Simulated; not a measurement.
ScAg (Pm-3m); total moment held at 0.75 μB.

```xyz
2
Lattice="3.4120 0.0000 0.0000 0.0000 3.4120 0.0000 0.0000 0.0000 3.4120" Properties=species:S:1:pos:R:3 pbc="T T T"
Sc    1.7060    1.7060    1.7060
Ag    0.0000    0.0000    0.0000
```

The geometry is a structure as deposited in COD, held fixed and not relaxed.

Settings: PBEsol, 10×10×10 k mesh, Fermi–Dirac smearing of 0.03 eV. LAPW is all-electron LAPW. Site moments are integrated in spheres about the atoms. Start moments (μB): Sc1 0.75.

The self-consistent cycle went as follows.

```csv
iteration,Harris–Foulkes energy less the last (meV),density residual (eV),M (μB),∫|m| (μB)
1,-948.234,3.5e-01,0.7500,0.7524
2,-88.817,1.1e-01,0.7500,0.7507
3,-6.712,1.5e-02,0.7500,0.7514
4,0.993,1.1e-03,0.7500,0.7522
5,-0.033,3.2e-05,0.7500,0.7527
6,0.000,3.9e-06,0.7500,0.7529
7,0.000,1.3e-08,0.7500,0.7529
8,0.000,1.6e-08,0.7500,0.7529
```

Site moments (μB): Sc1 0.40, Ag2 0.16. Cell moment 0.75 μB.

The runs typed with the search for lower states off end where their start leads. None of this fixes the real material's magnetic order: only patterns that fit the cell were computed, at zero temperature, with a functional that can overstate moments.

Timing: the run behind this (2 atoms in its input) took 20 s on one thread of Arm Neoverse V1, with a peak memory of 0.44 GiB. Launch command: `dft run input.yaml --threads 1 --pin off --max-ram 3072MiB --backend cpu --events-out ev --progress --plain --runs-dir out`. The host was shared with other jobs. The program was a development build.
